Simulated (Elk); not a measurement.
Along the shortest NdAl bond

```xyz
2
Lattice="3.7264 0.0000 0.0000 0.0000 3.7264 0.0000 0.0000 0.0000 3.7264" Properties=species:S:1:pos:R:3 pbc="T T T"
Nd    0.0000    0.0000    0.0000
Al    1.8632    1.8632    1.8632
```

Atoms are numbered in the order listed.

Conventional cell: a = 3.726 Å, b = 3.726 Å, c = 3.726 Å, α = 90.00°, β = 90.00°, γ = 90.00°. Nd (atom 1) has 8 Al at 3.23 Å as nearest neighbours. Al (atom 2) has 8 Nd at 3.23 Å as nearest neighbours.

Structure from Materials Project entry mp-12793 (possibly hypothetical), not relaxed further.

Where the f shell is localised, expect the real compound to differ from this run without U.

Runs of this kind can end on a higher state of the open shell or of the magnetic order, so this needn't be the ground state of the method.

No spin–orbit coupling, which matters for the heavy atoms here.

All numbers below come from DFT, PBE, all-electron APW+lo, Dirac cores, scalar-relativistic bands (Elk 11.2.3 with local patches).

The runs use a Γ-centred 8×8×8 k mesh, Fermi–Dirac smearing of 0.0544 eV, R·Kmax = 8 on the mean sphere radius, lmax = 10, spin-polarised from start moments Nd1 up, ending with a cell moment of 3.82 μB; Elk's stock basis has no local orbital for empty d or f shells, so empty levels can lie too high; no run of a second program bears this one out, and levels, gaps and moments can depend on Elk's basis and start.

The line runs from the nucleus of Nd1 to its nearest neighbour, Al2 or a periodic image of it, 3.227 Å away.

Sphere radii: Nd 2.80, Al 2.20 bohr.

The ELF can kink where the line crosses a sphere's surface.

Rows next to the minimum are withheld:

| x (Å) | density (e/Å³) | ELF | spin density (μB/Å³) |
| --- | --- | --- | --- |
| 0.109 | 1140 | 0.72 | 6.59 |
| 0.273 | 84.1 | 0.71 | 10.3 |
| 0.438 | 20.3 | 0.66 | 4.07 |
| 0.602 | 5.4 | 0.44 | 1.43 |
| 0.766 | 2.5 | 0.75 | 0.536 |
| 0.930 | 1.22 | 0.80 | 0.215 |
| 1.094 | 0.579 | 0.61 | 0.0932 |
| 1.258 | 0.294 | 0.29 | 0.0445 |
| 2.243 | 0.212 | 0.32 | 0.00307 |
| 2.407 | 0.273 | 0.08 | 0.00123 |
| 2.571 | 0.594 | 0.09 | -6.2e-05 |
| 2.735 | 2.64 | 0.60 | -0.000123 |
| 2.899 | 14.5 | 0.86 | 0.000483 |
| 3.063 | 58.9 | 0.50 | 0.0101 |

(1) Where is the density lowest on the line, and how low?

Answers

(1) 0.14 e/Å³, about 1.70 Å from Nd1, where the ELF is 0.25.

The Elk run behind this (2 atoms in its input) took 95 s of wall time on one thread of Arm Neoverse V1. Command: `OMP_NUM_THREADS=1 elk`. The host was shared, so the time is rough.
